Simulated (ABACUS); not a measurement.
## NaCl: equation of state with BP86

Crystal: NaCl.

```
Cl Na
1.0
     0.00000    2.79406    2.79406
     2.79406    0.00000    2.79406
     2.79406    2.79406    0.00000
Cl Na
1 1
Direct
  0.50000 0.50000 0.50000
  0.00000 0.00000 0.00000
```

The cell is a database's computed one.

```yaml
Program: ABACUS 3.10.1
Task: equation of state
Functional: BP86
Potentials_or_basis: SSSP 1.3 efficiency PBE
Cutoff: 748 eV
Density_cutoff: 5987 eV
Basis: plane waves
k_mesh: 6 × 6 × 6
Occupations: fermi-dirac, width 0.05 eV
Spin: no spin polarisation
Radial_cutoff_of_the_potentials_pseudo_rcut: 10 bohr
SCF_threshold_on_the_density: 1e-08
Max_SCF_steps: 100
Eigensolver: dav
Mixing: broyden
Mixing_share: 0.7
Symmetry_key: 1
Bands: 12
```

```
Equilibrium volume : 23.44 Å³/atom (rough: see the caveat)
Bulk modulus       : 23 GPa (rough)
```

Energy against volume, from the lowest point:
```
volume (Å³/atom)  energy (meV/atom)
          20.504              32.73
          20.940              22.72
          21.376              14.79
          21.813               8.74
          22.249               4.35
          22.685               1.50
          23.121               0.00
```

All runs of the series together: 3.1 min on 4 threads of Intel(R) Xeon(R) Platinum 8375C CPU @ 2.90GHz (Ice Lake) (shared host).

Caveat: the minimum lies near or beyond the end of the volumes run; the potentials were made for another functional, which shifts forces and pressure.
